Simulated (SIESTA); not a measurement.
Runs of SIESTA 5.4.2 on ZrTiN2. Symmetry: P4/mmm, No. 123, tetragonal system. The conventional cell has a = 3.159 Å, b = 3.159 Å, c = 4.460 Å, α = 90.00°, β = 90.00°, γ = 90.00°. Zr (site symmetry 4/mmm) is surrounded by 6 N at 2.23 Å. Around Ti (site symmetry 4/mmm) lie 6 N at 2.23 Å. N (site symmetry 4/mmm) has 2 Ti at 2.23 Å and 4 Zr at 2.23 Å as nearest neighbours. N (site symmetry 4/mmm) is surrounded by 2 Zr at 2.23 Å and 4 Ti at 2.23 Å. The cell comes from a database or a generator and needn't be the stable form of this composition.

```csv
task,level,potentials or basis,gap on the mesh (eV),pressure (GPa),V0 of scaled cells (Å³/atom),B0 (GPa)
band structure,LDA,"PseudoDojo 0.4 standard (LDA files), DZP (energy shift 0.003 Ry; two zetas on semicore shells)",none,-11.6,-,-
equation of state,LDA,"PseudoDojo 0.4 standard (LDA files), DZP (energy shift 0.003 Ry; two zetas on semicore shells)",-,-,(b),285
equation of state,PBEsol,"PseudoDojo 0.4 standard (PBEsol files), DZP (energy shift 0.003 Ry; two zetas on semicore shells)",-,-,(a),270
band structure,PBEsol,"PseudoDojo 0.4 standard (PBEsol files), DZP (energy shift 0.003 Ry; two zetas on semicore shells)",none,-6.4,-,-
```

Alike in all rows: no spin polarisation; cell as given; k mesh 8 × 8 × 6; smearing fermi-dirac 0.05 eV; grid cutoff 800 Ry; energy shift 0.003 Ry.

Q: Fill in the values left out.

A: (a) 10.85; (b) 10.64.

Caveats: the basis of atomic orbitals isn't converged, which shifts pressures, moduli and gaps; the cell was scaled at fixed shape and fractional positions, which overstates the stiffness of a crystal with free parameters, most of all of layers and chains (some runs).

A k mesh can miss the band edges, and the runs leave out spin-orbit coupling on Zr.

A gap of «none» marks a metal or a gap under the smearing width.

Not every run made on this cell is shown here.

Wall times with 4 atoms in the input: PBEsol band structure, 2.7 min; LDA band structure, 3.4 min; PBEsol equation of state, 20 min; LDA equation of state, 25 min. They ran on one thread of AMD EPYC 7R43 (Zen 3) or Arm Neoverse V1. The times give a sense of scale, and aren't a controlled comparison. The hosts were shared, so the times are rough.
